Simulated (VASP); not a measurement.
Zr2SiTe2As under changes of volume

One of the cells (24.602 Å³/atom); the others are scaled copies at fixed shape and fractional positions:

```
CELL_PARAMETERS angstrom
3.77738 0.00000 0.00000
0.00000 3.77738 0.00000
0.00000 0.00000 10.34512
ATOMIC_POSITIONS crystal
Te 0.00000 0.50000 0.66048
Te 0.50000 0.00000 0.33952
Zr 0.00000 0.50000 0.20382
Zr 0.50000 0.00000 0.79618
As 0.00000 0.00000 0.00000
Si 0.50000 0.50000 0.00000
```

The cell comes from a database or a generator and needn't be the stable form of this composition.

| Item | Value |
| --- | --- |
| Program | VASP 6.6.1 |
| Functional | PBE |
| Potentials or basis | VASP PAW PBE potentials, release 64 (Te, Zr_sv, As, Si) |
| Cutoff | 520 eV |
| k mesh | 7 × 7 × 3 |
| Occupations | fermi-dirac, width 0.05 eV |
| Spin | no spin polarisation |

| volume (Å³/atom) | energy over the lowest point (meV/atom) | pressure (GPa) | largest force (eV/Å) |
| --- | --- | --- | --- |
| 22.672 | 19.73 | 5.4 | 0.323 |
| 23.155 | ? | ? | ? |
| 23.637 | 0.00 | 1.3 | 0.068 |
| 24.602 | 2.71 | -2.1 | 0.233 |
| 25.084 | 11.09 | -3.5 | 0.349 |
| 25.566 | 23.53 | -4.8 | 0.457 |

**Question.** What does the run at 23.155 Å³/atom give?

**Answer.** Energy over the lowest point 6.75 meV/atom; pressure 3.2 GPa; largest force 0.184 eV/Å.

Worked out: A Birch-Murnaghan fit of order 3 (a polynomial in V^(-2/3)) to the other rows has its minimum at 23.98 Å³/atom with B0 = V·E''(V) = 85 GPa and B' = 4.3 at fixed shape and positions, which overstates the stiffness. It gives 6.74 meV/atom at 23.155 Å³/atom, against the run's 6.75, and -dE/dV = 3.2 GPa, against 3.2.

Energies are extrapolated to zero smearing.

Caveats: this functional lacks dispersion, which binds the layers, so the pressure and a relaxed spacing across them are unreliable.

Timing: 6 timed runs behind this (PBE equation of state; inputs of 6 atoms) took 78 to 86 s of wall time each (median 84 s), on one MPI rank of Intel Xeon Platinum 8259CL (Skylake/Cascade Lake). Launch command: `mpirun -np 1 vasp_std > vasp.out`. The hosts were shared with other jobs.
